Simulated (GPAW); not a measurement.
HfC:

```
CELL_PARAMETERS angstrom
0.00000 2.32500 2.32500
2.32500 0.00000 2.32500
2.32500 2.32500 0.00000
ATOMIC_POSITIONS crystal
Hf 0.50000 0.50000 0.50000
C 0.00000 0.00000 0.00000
```

| Item | Value |
| --- | --- |
| Program | GPAW 26.7.0 |
| Task | relaxation of cell and atoms |
| Functional | PBEsol |
| Potentials or basis | PAW data sets generated in the run's folder for this functional |
| Cutoff | 800 eV |
| Basis | pw |
| k mesh | 10 × 10 × 10 |
| Occupations | fermi-dirac, width 0.05 eV |
| Spin | no spin polarisation |

At the start: pressure -5.3 GPa; volume 12.57 Å³/atom.

Question: How do energy, volume and symmetry change on relaxing?

Answer: Over 3 steps the energy falls by 4.3 meV/atom and the volume is 12.29 Å³/atom (-2.2 %); space group Fm-3m (No. 225, to 0.05 Å).

Step by step:
```
step  energy change (eV)  largest force (eV/Å)  pressure (GPa)  volume (Å³)
   1              0.0000                0.0000           -5.31        25.14
   2             -0.0057                0.0000           -3.20        24.91
   3             -0.0085                0.0000            0.07        24.59
```

Final structure:
```cif
data_structure
_symmetry_space_group_name_H-M 'P 1'
_symmetry_Int_Tables_number 1
_cell_length_a 3.2639
_cell_length_b 3.2639
_cell_length_c 3.2639
_cell_angle_alpha 60.000
_cell_angle_beta 60.000
_cell_angle_gamma 60.000
_cell_volume 24.59
loop_
_atom_site_label
_atom_site_type_symbol
_atom_site_fract_x
_atom_site_fract_y
_atom_site_fract_z
_atom_site_occupancy
Hf1 Hf 0.50000 0.50000 0.50000 1
C1 C 0.00000 0.00000 0.00000 1
```

Caveat: the real-space grid changes only in steps as the cell moves.

The PBEsol cell relaxation behind this (2 atoms in its input) needed 63 s of wall time on one thread of Intel Xeon Platinum 8375C (Ice Lake). The host was shared, so the time is rough.
